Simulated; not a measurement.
# Energy ranking of ZnS structures

Level of theory: DFT PBE+D3(BJ), scalar-relativistic, plane waves, PAW. Settings: cutoff 420 eV, Γ-centred meshes spaced at most about 0.3 Å⁻¹ (2π included), Gaussian smearing. No spin polarisation.

Formation energies are uncorrected and refer to the elements' standard structures at the same level.

These are static total energies at zero pressure. Only the structures computed here compete, so a lower one can exist. Kohn–Sham gaps at this level usually fall short of measured ones.

Invented guesses and database cells were relaxed alike, and ends that match in structure were merged. ΔE counts from the first row. Coordination counts S atoms around Zn (those within 1.25 times the shortest such distance or 1.15 times the sum of covalent radii, 1.27 where that leaves under three). The ends were matched against large subsets of the Crystallography Open Database and the Materials Project, so a missing match doesn't prove that a structure is unreported.

```
#                             reached from          type and space group  atoms  Å³/atom  coordination  ΔE (meV/atom)  gap on mesh (eV)  in databases
1               a cell as deposited in COD  zinc blende, F-43m (No. 216)      2     19.4          Zn 4              0              2.18           COD
2               a cell as deposited in COD    wurtzite, P6_3mc (No. 186)      4     19.4          Zn 4              4              2.24           COD
3  sheets of the CuAs type stacked in turn            P6_3/mmc (No. 194)      4     22.2          Zn 3            295              1.90      no match
```

The lowest: Space group F-43m (No. 216), cubic, a = 5.376 Å. Zn has 4 S at 2.33 Å; S is surrounded by 4 Zn at 2.33 Å. Its energy over the elements is −0.822 eV/atom. It is a structure that the Crystallography Open Database (COD) lists. Another listed form, in P6_3mc, lies only 4 meV/atom higher, within the functional's error.

```cif
data_structure
_symmetry_space_group_name_H-M 'F-43m'
_symmetry_Int_Tables_number 216
_cell_length_a 5.3756
_cell_length_b 5.3756
_cell_length_c 5.3756
_cell_angle_alpha 90.000
_cell_angle_beta 90.000
_cell_angle_gamma 90.000
_cell_volume 155.34
loop_
_atom_site_label
_atom_site_type_symbol
_atom_site_symmetry_multiplicity
_atom_site_Wyckoff_symbol
_atom_site_fract_x
_atom_site_fract_y
_atom_site_fract_z
_atom_site_occupancy
Zn1 Zn 4 a 0.00000 0.00000 0.00000 1
S1 S 4 c 0.25000 0.25000 0.25000 1
```

The second: Space group P6_3mc (No. 186), hexagonal, a = 3.794 Å, c = 6.235 Å. Zn is surrounded by 4 S at 2.33 Å; S is surrounded by 4 Zn at 2.33 Å. Counting S atoms around Zn, the first and the second both have Zn 4. Cells relaxed within their symmetry can be saddle points.

```xyz
4
Lattice="3.7939 0.0000 0.0000 -1.8970 3.2857 0.0000 0.0000 0.0000 6.2355" Properties=species:S:1:pos:R:3 pbc="T T T"
Zn    0.0000    2.1904    0.0350
Zn    1.8970    1.0952    3.1527
S     0.0000    2.1904    2.3657
S     1.8970    1.0952    5.4834
```

Some types were kept out of the candidates beforehand, so the set may lack a known form.
